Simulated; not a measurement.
Crystal: PbO2.

```xyz
3
Lattice="0.0000 2.7020 2.7020 2.7020 0.0000 2.7020 2.7020 2.7020 0.0000" Properties=species:S:1:pos:R:3 pbc="T T T"
Pb    0.0000    0.0000    0.0000
O     4.0530    4.0530    4.0530
O     1.3510    1.3510    1.3510
```

The cell comes from a database or a generator and needn't be the stable form of this composition.

Base run:

| Item | Value |
| --- | --- |
| Program | unnamed code |
| Functional | PBEsol |
| Potentials or basis | all-electron LAPW, scalar-relativistic |
| Cutoff | 291 eV (chosen from the basis error) |
| Basis error allowed | 0.002 eV/atom |
| k mesh | 9 × 9 × 9 |
| Occupations | fermi-dirac, width 0.05 eV |
| Spin | no spin polarisation |

Its results: pressure -5.7 GPa.

**Question.** The run is repeated on the same cell with these changes: functional from PBEsol to r2SCAN. What comes out?

**Answer.** Pressure -6.7 GPa.

Wall time of the runs with 3 atoms in the input: PBEsol band structure, 13 s; r2SCAN band structure, 13 s. They ran on 2 threads of Intel Xeon Platinum 8375C (Ice Lake). Each time covers all that its run computed. The hosts were shared with other jobs. The program was a development build.
